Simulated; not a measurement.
HfRh3, DFT, PBEsol, PAW with the program's default frozen-core files, scalar-relativistic, run on 1 thread of Intel(R) Xeon(R) 6975P-C (Granite Rapids) on a shared host.

The cell comes from COD entry 1537856, which wasn't checked; take it as a given geometry. The listed cell was then made from it by scaling, straining or moving an atom.

Command: `dft run input.yaml --threads 1 --pin off --max-ram 4096MiB --backend cpu --events-out ev --progress --plain --runs-dir out`

```yaml
crystal:
  lattice:
    - [3.87189, 0.0, 0.0]
    - [0.0, 3.87189, 0.0]
    - [0.0, 0.0, 3.911]
  atoms:
    - { symbol: Hf, position: [0.0, 0.0, 0.0] }
    - { symbol: Rh, position: [0.0, 0.5, 0.5] }
    - { symbol: Rh, position: [0.5, 0.0, 0.5] }
    - { symbol: Rh, position: [0.5, 0.5, 0.0] }
kpoints:
  mp_grid: { grid: [9, 9, 9] }
scf:
  occupations: { method: fermi_dirac, width: 0.05 }
hamiltonian:
  xc: pbesol
  pseudopotentials: { kind: paw }
output:
  forces: true
  stress: true
  eigenvalues: true
  efg: { contact_densities: true }
  write_density: true
  write_potential: true
  elf: true
  volumetric_format: npy
```

(1) How large is the problem that the program sets up?

(2) About how long does it take, and how much memory does it use?

(3) And the same cell and mesh by crystal-made all-electron datasets, asked for forces, stress, eigenvalues, efg, on the same hardware?

## Answers

(1) 75 irreducible k-points, 1173 plane waves at Γ, 47 bands.

(2) 8.8 s of wall time for 7 SCF iterations, with a peak of 0.58 GiB. Times on shared machines scatter by tens of per cent.

(3) 38 s, peak memory 1.2 GiB.
